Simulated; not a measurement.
# MoW (Cmmm): a series of runs

Runs on MoW. Level: PBE. Tasks: relaxation of cell and atoms.

All numbers are computed with an electronic-structure code; they aren't measurements. Logs are shortened: lines on timing, memory, paths and dates and some standing lists are left out, and cuts for length are marked.

**1. The structure**

Symmetry: Cmmm, No. 65, orthorhombic system. Conventional cell: a = 3.159 Å, b = 4.469 Å, c = 4.487 Å, α = 90.00°, β = 90.00°, γ = 90.00°. W (site symmetry mmm) is surrounded by 4 W at 2.74 Å and 4 Mo at 2.74 Å. Around Mo (site symmetry mmm) lie 4 Mo at 2.74 Å and 4 W at 2.74 Å.

The cell comes from a database or a generator and needn't be the stable form of this composition.

**2. Relaxation of cell and atoms, PBE, target pressure 10 GPa, at which the enthalpy is minimised**

File input.yaml:

```yaml
crystal:
  lattice:
    - [1.5792827, -2.23429939, 0.0]
    - [1.5792827, 2.23429939, 0.0]
    - [0.0, 0.0, 4.48659404]
  atoms:
    - { symbol: W, position: [0.5, 0.5, 0.5] }
    - { symbol: Mo, position: [0.0, 0.0, 0.0] }
hamiltonian:
  xc: pbe
  pseudopotentials: { kind: paw }
kpoints:
  mp_grid: { grid: [10, 10, 6] }
scf:
  occupations: { method: fermi_dirac, width: 0.05 }
output:
  forces: true
  stress: true
  eigenvalues: true
relax:
  f_tol: 0.01
  max_steps: 40
  cell: { stress_tol: 0.05, p_target: 10.0 }
```

Potentials or basis: built-in PAW.

Launch:

```
> dft run input.yaml --threads 2 --pin off --max-ram 5632MiB --backend cpu --events-out ev --progress --plain --runs-dir out
```

What it wrote:

```text
Warning: RAYON_NUM_THREADS=2 ignored (pool sized by the plan → 2); use --threads N
Engine: dft, x86_64-unknown-linux-gnu
Pseudopotentials: kind: paw
Pseudopotential: W, paw, valence charge 14, recommended cutoff 420 eV (normal), W.paw
Pseudopotential: Mo, paw, valence charge 14, recommended cutoff 420 eV (normal), Mo.paw
Functional definition: PBE
  parameter kappa = 0.804
  parameter beta = 0.06672455060314922
  exchange = pbe_x(kappa = kappa, mu = beta*pi^2/3)
  correlation = pbe_c(beta = beta)
Crystal: 2 atoms, lattice volume = 31.663 Å³
Basis set: ecut = 420 eV, 633 PW (Γ), exchange–correlation on 40×40×60 points (8 copies of the dense FFT grid, shifted against one another)
Bands: 18, of which v1, the nominal top of the filled ones, is band 14 counted from 1 (13 counted from 0)
Symmetry: 8 space group operations
Space group: Cmmm (ITA 65), of the structure as read, at distance tolerance 3.2e-5 Å
k-points: 124 of 600
Non-local potential: W, projectors of the file, l = 0: 3, l = 1: 2, l = 2: 2, l = 3: 1
Non-local potential: Mo, projectors of the file, l = 0: 3, l = 1: 2, l = 2: 2, l = 3: 1
PAW form: soft (Blöchl's): semilocal exchange-correlation on the pseudo side does not see the compensation charge
PAW one-centre angular grid: W, 590 points (default); XC on 64 Gauss nodes
PAW one-centre angular grid: Mo, 590 points (default); XC on 64 Gauss nodes
Initial density: superposition of atomic densities (neutral atoms: chi_scale 0, normalization atom), corrected by the library's trained network
Initial wavefunctions: pseudopotential atomic-orbital guess
Functional: x = pbe(κ = 0.804, μ = 0.2195149727645171), c = pbe(β = 0.06672455060314922)
SCF iter   1: F=—  HF=-15340.836114 eV  |F-HF|=—  |Δ(HF+E_count)|=         —  Δρ=3.93e-3  dr2=1.07e-2  ethr=1.77e-3  ⟨swp⟩=5.2  Hψ=9735  notcnv=0
preconditioner: auto → none  [metal: Δε(μ)=0.007 eV  Ē_g=5.158 eV  σ=0.050 eV  W_gap=0.04  n_scr=6 (ndim 8)  ℏωp=22.9 eV  f_vac=0.000  D(μ)=1.39/eV (n_scr^D=18)  sad-step TF]
SCF iter   2: F=—  HF=-15340.836470 eV  |F-HF|=—  |Δ(HF+E_count)|=   3.57e-4  Δρ=2.98e-3  dr2=8.02e-3  ethr=3.81e-5  ⟨swp⟩=1.6  Hψ=3419  notcnv=0
SCF iter   3: F=—  HF=-15340.835583 eV  |F-HF|=—  |Δ(HF+E_count)|=   8.88e-4  Δρ=5.43e-4  dr2=4.49e-5  ethr=2.86e-5  ⟨swp⟩=1.5  Hψ=2351  notcnv=0
SCF iter   4: F=—  HF=-15340.835585 eV  |F-HF|=—  |Δ(HF+E_count)|=   2.51e-6  Δρ=1.42e-4  dr2=4.79e-6  ethr=1.60e-7  ⟨swp⟩=2.0  Hψ=3850  notcnv=0
SCF iter   5: F=—  HF=-15340.835586 eV  |F-HF|=—  |Δ(HF+E_count)|=   5.12e-7  Δρ=4.17e-5  dr2=5.32e-7  ethr=1.71e-8  ⟨swp⟩=2.0  Hψ=2932  notcnv=0
SCF iter   6: F=-15340.835586 eV  HF=-15340.835586 eV  |F-HF|=2.84e-9  |Δ(HF+E_count)|=   1.07e-8  Δρ=6.33e-6  dr2=8.67e-9  ethr=3.57e-10  ⟨swp⟩=5.1  Hψ=8430  notcnv=0
SCF 1 converged in 6 iterations: F = -15340.835586 eV  dr2 = 8.67e-9
relax step   1: F+E_penalty+E_count = -15340.83558573 eV  Δ(F+E_penalty+E_count) = +0.000e0 eV  max|allowed force component| = 3.057e-30 eV/Å  Δτ_max = 0.0000 Å  P = +2.613 GPa  Ω = 31.663 Å³  (6 SCF iters, dr2 threshold 1.00e-7 eV, accepted)
Crystal: 2 atoms, lattice volume = 28.850 Å³
Basis set: ecut = 420 eV, 585 PW (Γ), exchange–correlation on 40×40×60 points (8 copies of the dense FFT grid, shifted against one another)
Initial density: handed on by an earlier stage of this run
Initial wavefunctions: those handed on with the density
iter 1 solved again at ethr=1.32e-4 eV; its pass at ethr=3.10e-3 eV (dr2=3.71e-2 eV) is discarded
SCF iter   1: F=—  HF=-15340.522212 eV  |F-HF|=—  |Δ(HF+E_count)|=         —  Δρ=7.71e-3  dr2=3.73e-2  ethr=1.32e-4  ⟨swp⟩=1.0  Hψ=13129  notcnv=0
preconditioner: auto → none  [metal: Δε(μ)=0.019 eV  Ē_g=5.708 eV  σ=0.050 eV  W_gap=0.10  n_scr=6 (ndim 8)  ℏωp=23.9 eV  f_vac=0.000  D(μ)=1.41/eV (n_scr^D=18)]
SCF iter   2: F=—  HF=-15340.519164 eV  |F-HF|=—  |Δ(HF+E_count)|=   3.05e-3  Δρ=3.18e-3  dr2=4.15e-3  ethr=1.32e-4  ⟨swp⟩=1.2  Hψ=2273  notcnv=0
[... 53 lines left out ...]
iter 3 did not close the SCF: its close was put off for the readings that it lacked (scf_convergence_deferred on its scf_iter line)
SCF iter   3: F=-15340.807108 eV  HF=-15340.807108 eV  |F-HF|=7.75e-10  |Δ(HF+E_count)|=   3.76e-9  Δρ=6.19e-6  dr2=3.42e-9  ethr=3.78e-10  ⟨swp⟩=1.5  Hψ=2491  notcnv=0
iter 4 did not close the SCF: its close was put off for the readings that it lacked (scf_convergence_deferred on its scf_iter line)
SCF iter   4: F=-15340.807108 eV  HF=-15340.807108 eV  |F-HF|=3.27e-11  |Δ(HF+E_count)|=  9.15e-10  Δρ=5.02e-7  dr2=6.57e-11  ethr=1.22e-11  ⟨swp⟩=2.0  Hψ=3143  notcnv=0
iter 5 did not close the SCF: its close was put off for the readings that it lacked (scf_convergence_deferred on its scf_iter line)
SCF iter   5: F=-15340.807108 eV  HF=-15340.807108 eV  |F-HF|=1.82e-12  |Δ(HF+E_count)|=  1.09e-11  Δρ=1.20e-7  dr2=1.32e-12  ethr=1.00e-12  ⟨swp⟩=1.4  Hψ=2599  notcnv=0
SCF iter   6: F=-15340.807108 eV  HF=-15340.807108 eV  |F-HF|=3.64e-12  |Δ(HF+E_count)|=    0.00e0  Δρ=2.71e-8  dr2=7.30e-14  ethr=1.00e-12  ⟨swp⟩=1.0  Hψ=4960  notcnv=0
SCF 6 converged in 6 iterations: F = -15340.807108 eV  dr2 = 7.30e-14
relax step   6: F+E_penalty+E_count = -15340.80710799 eV  Δ(F+E_penalty+E_count) = -3.687e-4 eV  max|allowed force component| = 3.057e-30 eV/Å  Δτ_max = 0.0000 Å  P = +10.002 GPa  Ω = 30.909 Å³  energy of the carried Pulay correction = +2.926e-4 eV  (6 SCF iters, dr2 threshold 5.27e-8 eV, accepted)
Initial wavefunctions: pseudopotential atomic-orbital guess (no wavefunctions were taken with the density)
iter 1 solved again at ethr=2.39e-8 eV; its pass at ethr=3.10e-3 eV (dr2=6.70e-6 eV) is discarded
SCF iter   1: F=—  HF=-15340.806806 eV  |F-HF|=—  |Δ(HF+E_count)|=         —  Δρ=6.45e-5  dr2=1.84e-7  ethr=2.39e-8  ⟨swp⟩=3.5  Hψ=16364  notcnv=0
preconditioner: auto → none  [metal: Δε(μ)=0.017 eV  Ē_g=5.294 eV  σ=0.050 eV  W_gap=0.08  n_scr=6 (ndim 8)  ℏωp=23.1 eV  f_vac=0.000  D(μ)=1.34/eV (n_scr^D=6)]
SCF iter   2: F=—  HF=-15340.806813 eV  |F-HF|=—  |Δ(HF+E_count)|=   6.56e-6  Δρ=3.12e-5  dr2=3.88e-8  ethr=6.56e-10  ⟨swp⟩=2.5  Hψ=3897  notcnv=0
SCF iter   3: F=—  HF=-15340.806813 eV  |F-HF|=—  |Δ(HF+E_count)|=   2.32e-8  Δρ=2.34e-6  dr2=4.90e-10  ethr=1.39e-10  ⟨swp⟩=2.2  Hψ=3823  notcnv=0
SCF iter   4: F=—  HF=-15340.806813 eV  |F-HF|=—  |Δ(HF+E_count)|=  2.66e-10  Δρ=5.71e-7  dr2=2.68e-11  ethr=1.75e-12  ⟨swp⟩=2.0  Hψ=3727  notcnv=0
iter 5 did not close the SCF: its close was put off for the readings that it lacked (scf_convergence_deferred on its scf_iter line)
SCF iter   5: F=-15340.806813 eV  HF=-15340.806813 eV  |F-HF|=3.64e-12  |Δ(HF+E_count)|=  1.46e-11  Δρ=7.79e-8  dr2=1.09e-12  ethr=1.00e-12  ⟨swp⟩=1.0  Hψ=2232  notcnv=0
iter 6 did not close the SCF: its close was put off for the readings that it lacked (scf_convergence_deferred on its scf_iter line)
SCF iter   6: F=-15340.806813 eV  HF=-15340.806813 eV  |F-HF|=1.82e-12  |Δ(HF+E_count)|=  3.64e-12  Δρ=1.08e-8  dr2=2.01e-14  ethr=1.00e-12  ⟨swp⟩=1.0  Hψ=2232  notcnv=0
iter 7 did not close the SCF: its close was put off for the readings that it lacked (scf_convergence_deferred on its scf_iter line)
SCF iter   7: F=-15340.806813 eV  HF=-15340.806813 eV  |F-HF|=0.00e0  |Δ(HF+E_count)|=  5.46e-12  Δρ=3.22e-9  dr2=2.53e-15  ethr=1.00e-12  ⟨swp⟩=1.0  Hψ=2232  notcnv=0
iter 8 did not close the SCF: its close was put off for the readings that it lacked (scf_convergence_deferred on its scf_iter line)
SCF iter   8: F=-15340.806813 eV  HF=-15340.806813 eV  |F-HF|=1.82e-12  |Δ(HF+E_count)|=    0.00e0  Δρ=6.20e-10  dr2=1.50e-16  ethr=1.00e-12  ⟨swp⟩=1.0  Hψ=2232  notcnv=0
SCF iter   9: F=-15340.806813 eV  HF=-15340.806813 eV  |F-HF|=5.46e-12  |Δ(HF+E_count)|=  7.28e-12  Δρ=1.42e-10  dr2=4.62e-18  ethr=1.00e-12  ⟨swp⟩=2.2  Hψ=5504  notcnv=0
SCF 7 converged in 9 iterations: F = -15340.806813 eV  dr2 = 4.62e-18
relax step   7: F+E_penalty+E_count = -15340.80681282 eV  Δ(F+E_penalty+E_count) = +2.952e-4 eV  max|allowed force component| = 9.861e-32 eV/Å  Δτ_max = 0.0000 Å  P = +10.005 GPa  Ω = 30.909 Å³  stress off target by 8.24e-3 GPa  SCF on the basis re-selected at this cell (its energy is not comparable with the rows above)  (9 SCF iters)
basis re-selected at this cell: Δ(F+E_penalty+E_count) = +2.952e-4 eV, ΔP = +0.002 GPa vs the last step (what re-selecting the basis moved, of the pressure what is left beyond the Pulay correction that the steps carried, after the strain that the cell walked since its last selection, with what the two solves' SCF thresholds leave and, on support functions, any second-order correction that the steps lacked; it is no measure of the basis error at this ecutwfc). This SCF's stress stands 8.24e-3 GPa from its target on what of the cell is left free (relax.cell.stress_tol is 5.00e-2 GPa) and its largest allowed force component is 9.86e-32 eV/Å (relax.f_tol is 1.00e-2 eV/Å): within both
SCF converged after 9 iterations
Free energy (F): -15340.806813 eV
Harris-Foulkes:  -15340.806813 eV  (|F-HF|=5.46e-12)
Internal energy: -15340.795835 eV  (E = F + TS)
E sigma→0 (E₀):  -15340.801324 eV
Entropy (-TS):   -0.010978 eV (-5.489 meV/atom)
Fermi energy:    22.381148 eV
--- Per-component energies (eV) ---
  E_band       = -123.679195
  E_kinetic    = 893.047000
  E_local      = -1356.119855  (includes V_loc(G=0)·N_el)
  E_nonlocal   = 143.139382
  E_hartree    = 467.111444
  E_xc         = -451.342160
  E_vxc        = -469.034940  (∫ρ·V_xc dr)
  E_paw        = -11763.804920  (= ΣΔE_a)
  E_vpaw       = -268.933649  (= ΣTr[D̂ρ^β])
  E_aug_tail   = -0.000020  (compensation charges beyond the density's cutoff)
  E_ewald      = -3272.826704
  E_smearing   = -0.010978  (= −TS)
  E_closure    = 0.000000  (closes the sum)
  Σ components = -15340.806813   (vs F -15340.806813, Δ=0.00e0)
--- Forces (eV/Å), atoms counted from 1 ---
  atom   1  W      0.00000000     0.00000000     0.00000000
  atom   2  Mo    -0.00000000     0.00000000     0.00000000
  max |Σ_I F_I| component: 1.97e-31 eV/Å
--- Stress (GPa, compression-positive) ---
       10.004961       0.000000       0.000000
        0.000000      10.008238       0.000000
        0.000000       0.000000      10.000765
  P = ⅓ Tr σ = 10.0047 GPa (100.047 kbar)
--- Band table (eV; the first three rows and the last of 124) ---
  k-point 0: bands = ["-51.6714", "-38.8352", "-16.1466", "-15.5409", "-15.2991", "-12.7773", "-12.4236", "-12.2318", "13.6319", "16.5732", "18.7357", "20.9741", "20.9872", "20.9969", "23.5615", "24.0109", "24.1212", "24.6587"]
  k-point 1: bands = ["-51.6713", "-38.8358", "-16.1135", "-15.5376", "-15.2991", "-12.8245", "-12.4292", "-12.2317", "13.9328", "16.6789", "18.8572", "20.7841", "20.9529", "21.2980", "22.6466", "23.8927", "24.1116", "24.5737"]
  k-point 2: bands = ["-51.6711", "-38.8370", "-16.0446", "-15.5311", "-15.2990", "-12.9215", "-12.4403", "-12.2316", "14.6893", "16.8556", "19.2045", "20.3044", "20.7390", "21.2636", "22.1959", "23.5219", "24.0984", "24.2847"]
  k-point 123: bands = ["-51.5397", "-38.5996", "-16.4858", "-16.0192", "-15.7946", "-13.4587", "-12.9509", "-12.7308", "17.4670", "17.7690", "18.7236", "18.7875", "21.3994", "21.7624", "22.4999", "22.6462", "26.7074", "28.2052"]
--- Relaxed structure (6 steps of the walk, 5 accepted, 1 SCFs on fresh bases) ---
  F+E_penalty+E_count = -15340.80681282 eV   max|allowed force component| = 9.861e-32 eV/Å   (the final SCF, on the basis selected at the relaxed cell)
  cell:  # Å, volume = 30.9090 Å³
    - [1.5706544965622404, -2.2175882543084455, 0.0]
    - [1.5706544965622404, 2.2175882543084455, 0.0]
    - [0.0, 0.0, 4.437033298671038]
  atoms:
    - { symbol: W, position: [0.5, 0.5, 0.5] }
    - { symbol: Mo, position: [0.0, 0.0, 0.0] }
```

Run time: 6.1 s. Hardware: 2 threads of AMD EPYC 9R45 (Zen 5), shared host; peak memory 0.44 GiB.

What came out:

| Property | Result |
| --- | --- |
| Free energy | -15340.8068 eV |
| Relaxed volume | 15.45 Å³/atom |
| Relaxed cell | a = 2.717 Å, b = 2.717 Å, c = 4.437 Å, α = 90.00°, β = 90.00°, γ = 109.38° |
| Space group after relaxing (to 0.05 Å) | Cmmm (No. 65) |
| Energy change on relaxing (the enthalpy is what falls) | +14.4 meV/atom |
| Ionic steps | 6 |
| Pressure after relaxing | 10.0 GPa |
| Band gap on the k mesh | none (metal or under the smearing width) |

Step by step:
```tsv
step	energy change (eV)	largest force (eV/Å)	volume (Å³)
1	0.0000	0.0000	31.66
2	0.0245	0.0000	30.98
3	0.0287	0.0000	30.91
4	0.0288	0.0000	30.90
5	0.0285	0.0000	30.91
6	0.0288	0.0000	30.91
```

Final structure:
```xyz
2
Lattice="1.5707 -2.2176 0.0000 1.5707 2.2176 0.0000 0.0000 0.0000 4.4370" Properties=species:S:1:pos:R:3 pbc="T T T"
W     1.5707    0.0000    2.2185
Mo    0.0000    0.0000    0.0000
```

Levels at points of the mesh, in eV from the Fermi level:
```
              k point  band 12  band 13  band 14  band 15  band 16  band 17
   (0.00, 0.00, 0.00)    -1.41    -1.39    -1.38     1.18     1.63     1.74
  (0.00, 0.00, -0.50)    -2.65    -1.87    -1.72     0.93     1.05     1.64
  (0.00, -0.50, 0.00)    -3.18    -2.13    -1.95     1.19     1.93     2.39
 (0.00, -0.50, -0.50)    -3.59     0.99     1.35     1.62     1.94     2.68
 (-0.50, -0.50, 0.00)    -3.63     1.17     1.90     2.72     4.22     4.60
(-0.50, -0.50, -0.50)    -3.59    -0.98    -0.62     0.12     0.27     4.33
```

Caveat: the plane-wave basis is chosen anew once the cell has moved, so the energies of steps on either side of that aren't comparable. Spin-orbit coupling is left out, which matters for the levels of W.

(Part 1 of 2 ends here.)
